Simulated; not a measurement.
**HgS under changes of volume**

One of the cells (21.736 Å³/atom); the others are scaled copies at fixed shape and fractional positions:

```
CELL_PARAMETERS angstrom
0.00000 2.79076 2.79076
2.79076 0.00000 2.79076
2.79076 2.79076 0.00000
ATOMIC_POSITIONS crystal
Hg 0.00000 0.00000 0.00000
S 0.50000 0.50000 0.50000
```

Measurements of this composition are mostly on another form, of space group No. 152.

| Quantity | Value |
| --- | --- |
| Program | unnamed code |
| Functional | LDA |
| Potentials or basis | all-electron LAPW, scalar-relativistic |
| Cutoff | 203 eV (chosen from the basis error) |
| Basis error allowed | 0.001 eV/atom |
| k mesh | 8 × 8 × 8 |
| Occupations | fermi-dirac, width 0.05 eV |
| Spin | no spin polarisation |

| volume (Å³/atom) | energy over the lowest point (meV/atom) | pressure (GPa) |
| --- | --- | --- |
| 20.431 | 0.00 | -3.2 |
| 20.866 | 10.83 | -4.7 |
| 21.301 | 25.45 | -6.0 |
| 21.736 | 43.37 | -7.1 |
| 22.170 | ? | ? |
| 22.605 | 87.43 | -9.0 |
| 23.040 | 112.86 | -9.7 |

Task: What does the run at 22.170 Å³/atom give?

Result: Energy over the lowest point 64.15 meV/atom; pressure -8.1 GPa.

Worked out: A Birch-Murnaghan fit of order 3 (a polynomial in V^(-2/3)) to the other rows has no minimum within the range. It gives 64.13 meV/atom at 22.170 Å³/atom, against the run's 64.15, and -dE/dV = -8.1 GPa, against -8.1.

Energies are extrapolated to zero smearing.

Cost: 7 timed runs behind this (LDA single point; inputs of 2 atoms) took 5.5 to 8.2 s of wall time each (median 6.4 s), on one thread of Intel Xeon Platinum 8375C (Ice Lake). Launch command: `dft run input.yaml --threads 1 --pin off --max-ram 3072MiB --backend cpu --events-out ev --progress --plain --runs-dir out`. The hosts were shared, and the program was a development build.
